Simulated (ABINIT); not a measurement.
TiPt:

```
CELL_PARAMETERS angstrom
3.19200 0.00000 0.00000
0.00000 3.19200 0.00000
0.00000 0.00000 3.19200
ATOMIC_POSITIONS crystal
Pt 0.00000 0.00000 0.00000
Ti 0.50000 0.50000 0.50000
```

Base run:

* Program: ABINIT 10.8.3 (patched build)
* Functional: r2SCAN
* Potentials or basis: JTH PAW PBE v2.0
* Cutoff: 517 eV
* k mesh: 8 × 8 × 8
* Occupations: fermi-dirac, width 0.05 eV
* Spin: no spin polarisation

Its results: band gap on the k mesh none (metal or under the smearing width); pressure -5.5 GPa.

Q: The run is repeated on the same cell with these changes: functional from r2SCAN to PBEsol. What comes out?

A: Band gap on the k mesh none (metal or under the smearing width); pressure -8.6 GPa.

Caveats: the PAW data sets were made with another functional, which shifts forces and pressure a little; spin-orbit coupling is left out, which moves the levels of the heavy elements.

Wall times with 2 atoms in the input: PBEsol band structure, 54 s; r2SCAN band structure, 1.8 min. They ran on one thread of Intel Xeon 6975P-C (Granite Rapids). Launch command: `abinit run.abi > log 2>&1`. Each time covers all that its run computed. The hosts were shared, so the times are rough.
